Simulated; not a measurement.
## Cs₂HgI₂Cl₂: do the settings matter for the field gradients?

Cell: a refined structure from the COD, ions relaxed with PBE at fixed cell.

Space group P2_1 (No. 4); a = 8.0095, b = 7.7557, c = 9.8426 Å, β = 108.16°.

| site | Wyckoff | site symmetry | x | y | z |
| --- | --- | --- | --- | --- | --- |
| Cs1 | 2a | 1 | 0.1980 | 0.1134 | 0.0524 |
| Cs3 | 2a | 1 | 0.1951 | 0.1136 | 0.5468 |
| Hg | 2a | 1 | 0.7453 | 0.1136 | 0.1863 |
| I7 | 2a | 1 | 0.6050 | 0.1131 | 0.8935 |
| I9 | 2a | 1 | 0.6106 | 0.1131 | 0.4112 |
| Cl11 | 2a | 1 | 0.9848 | 0.8674 | 0.2460 |
| Cl13 | 2a | 1 | 0.9844 | 0.3596 | 0.2460 |

One atom of each set is listed.

Reference run. All values are calculated (DFT, PBE, plane waves and PAW, scalar-relativistic, 420 eV cutoff, Γ-centred 4×4×3 k-points, Fermi–Dirac smearing 0.02 eV), not measured.

Problem. The input is changed as follows: `hamiltonian.xc`: pbe → lda; `scf.occupations.width`: 0.02 → not typed; `scf.occupations.method`: fermi_dirac → tetrahedron. What happens to V_zz (10²¹ V/m²) and η?

Solution. 

```csv
site,V_zz reference,η reference,V_zz changed,η changed
Cs1,-3.38,0.88,-3.29,0.89
Cs3,4.09,0.65,4.15,0.61
Hg,-13.51,0.68,-12.31,0.71
I7,58.9,0.02,60.0,0.01
I9,59.3,0.01,60.2,0.01
Cl11,9.81,0.03,9.98,0.03
Cl13,9.86,0.03,10.03,0.03
```

The largest change of V_zz is on Hg, from -13.51 to -12.31. In per cent, |V_zz| changes by -3 to +1 on Cs, -9 on Hg, +1 to +2 on I, +2 on Cl (all sites that start above 0.5). At these positions, which the reference run relaxed to, the changed run has forces up to 0.4 eV/Å, so its atoms aren't at their own equilibrium. New warnings: band table not solved further, tetrahedron derivatives may miss energy slope.

On the reference run: Spin–orbit coupling is left out, which by the program's warning shifts gradients at and beside heavy atoms such as Hg by some per cent, and by up to a factor of two.

Time and hardware: of two timed runs behind this (inputs of 14 atoms), the shorter needed 1.9 min of wall time and the longer 6.2 min, on one thread of Intel Xeon Platinum 8259CL (Skylake/Cascade Lake). Launch command: `dft run input.yaml --threads 1 --pin off --max-ram 3072MiB --backend cpu --events-out ev --progress --plain --runs-dir out`. The hosts were shared, so the times are rough. The program was a development build.
